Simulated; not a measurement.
## AlRh under changes of volume

One of the cells (13.196 Å³/atom); the others are scaled copies at fixed shape and fractional positions:

```
CELL_PARAMETERS angstrom
2.97732 0.00000 0.00000
0.00000 2.97732 0.00000
0.00000 0.00000 2.97732
ATOMIC_POSITIONS crystal
Rh 0.50000 0.50000 0.50000
Al 0.00000 0.00000 0.00000
```

The cell comes from a database or a generator and needn't be the stable form of this composition.

```yaml
Program: an electronic-structure code
Functional: PBEsol
Potentials_or_basis: all-electron LAPW, scalar-relativistic
Cutoff: 246 eV (chosen from the basis error)
Basis_error_allowed: 0.001 eV/atom
k_mesh: 9 × 9 × 9
Occupations: fermi-dirac, width 0.05 eV
Spin: no spin polarisation
```

```csv
volume (Å³/atom),energy over the lowest point (meV/atom),pressure (GPa)
12.404,?,?
12.668,10.65,8.1
12.932,1.50,3.2
13.196,0.00,-1.2
13.460,5.32,-5.1
13.724,16.74,-8.6
13.988,33.63,-11.8
```

Q: What does the run at 12.404 Å³/atom give?

A: Energy over the lowest point 28.29 meV/atom; pressure 13.5 GPa.

Worked out: A Birch-Murnaghan fit of order 3 (a polynomial in V^(-2/3)) to the other rows has its minimum at 13.12 Å³/atom with B0 = V·E''(V) = 213 GPa and B' = 4.6. It gives 28.34 meV/atom at 12.404 Å³/atom, against the run's 28.29, and -dE/dV = 13.5 GPa, against 13.5.

Energies are extrapolated to zero smearing.

Cost: 7 timed runs behind this (PBEsol single point; inputs of 2 atoms) took 6.2 to 9.1 s of wall time each (median 6.7 s), on one thread of Intel Xeon at 2.7 GHz. Launch command: `dft run input.yaml --threads 1 --pin off --max-ram 3072MiB --backend cpu --events-out ev --progress --plain --runs-dir out`. The hosts were shared with other jobs. The program was a development build.
